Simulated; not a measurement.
Does relaxation matter for the field gradients of Na2CO3?

Start: a structure deposited in the COD, taken as it stands.

Space group C2/m (No. 12); a = 8.9050, b = 5.2370, c = 6.0450 Å, β = 101.32°.

| site | Wyckoff | site symmetry | x | y | z |
| --- | --- | --- | --- | --- | --- |
| Na1 | 2a | 2/m | 0.0000 | 0.0000 | 0.0000 |
| Na2 | 2c | 2/m | 0.0000 | 0.0000 | 0.5000 |
| Na3 | 4i | m | 0.6705 | 0.0000 | 0.7478 |
| C | 4i | m | 0.6645 | 0.0000 | 0.2497 |
| O7 | 8j | 1 | 0.6023 | 0.7944 | 0.2859 |
| O11 | 4i | m | 0.7894 | 0.0000 | 0.1781 |

One atom of each set is listed; the run and its k-mesh use a cell of 12 atoms with edges of 5.17, 5.17, 6.04 Å.

Method: Kohn–Sham DFT, PBE, plane waves and PAW, scalar-relativistic, 420 eV cutoff, Γ-centred 5×5×4 k-points, Fermi–Dirac smearing 0.02 eV.

The largest force at the start is 3.3 eV/Å. Relaxing the ions at fixed cell moves them by 0.045 Å at most (atom 7, O) and 0.031 Å rms.

```
site  moved (Å)                            first shell before                                             first shell after  V_zz before (10²¹ V/m²)  η before
 Na1      0.000                            6 O at 2.34–2.36 Å                                            6 O at 2.31–2.34 Å                    -0.36      0.27
 Na2      0.000                            6 O at 2.31–2.42 Å                                            6 O at 2.27–2.44 Å                     0.57      0.05
 Na3      0.013  9 O at 2.58–2.94 Å; also 3 Na at 3.03–3.24 Å                  9 O at 2.57–2.93 Å; also 3 Na at 3.04–3.24 Å                     0.98      0.06
   C      0.005                            3 O at 1.25–1.27 Å                                            3 O at 1.29–1.30 Å                     2.82      0.07
  O7      0.045                                 1 C at 1.25 Å  1 C at 1.29 Å, 2 Na at 2.27–2.34 Å; also 2 Na at 2.57–2.64 Å                   -11.31      0.85
 O11      0.039                                 1 C at 1.27 Å                                                 1 C at 1.30 Å                   -11.69      0.91
```

(1) How do the gradients change?

Answers

(1) 

| site | V_zz after | η after | change of V_zz |
| --- | --- | --- | --- |
| Na1 | -0.43 | 0.12 | -0.07 |
| Na2 | 0.89 | 0.09 | +0.32 |
| Na3 | 0.92 | 0.16 | -0.06 |
| C | 2.65 | 0.00 | -0.17 |
| O7 | -11.72 | 0.99 | -0.41 |
| O11 | -12.14 | 0.95 | -0.45 |

The largest change of V_zz is on O11, from -11.69 to -12.14. The whole tensor moves most on O7, by 1.25 along its most changed direction. In per cent, |V_zz| changes by -6 to +56 on Na, -6 on C, +4 on O (all sites that start above 0.5). On Na1 V_xx and V_yy change places (or their axes turn by over 50°), so the two values of η hide a larger change. Forces this large mark an entry whose positions are poorly determined or wrongly transcribed.

The database entry as given showed forces above 3 eV/Å or a pressure above 30 GPa, though relaxing it moves no atom far.

Time and hardware: of two timed runs behind this (inputs of 12 atoms), the shorter took 15 s of wall time and the longer 66 s, on one thread of Arm Neoverse V2. Launch command: `dft run input.yaml --threads 1 --pin off --max-ram 2560MiB --backend cpu --events-out ev --progress --plain --runs-dir out`. The hosts were shared, so the times are rough. The program was a development build.
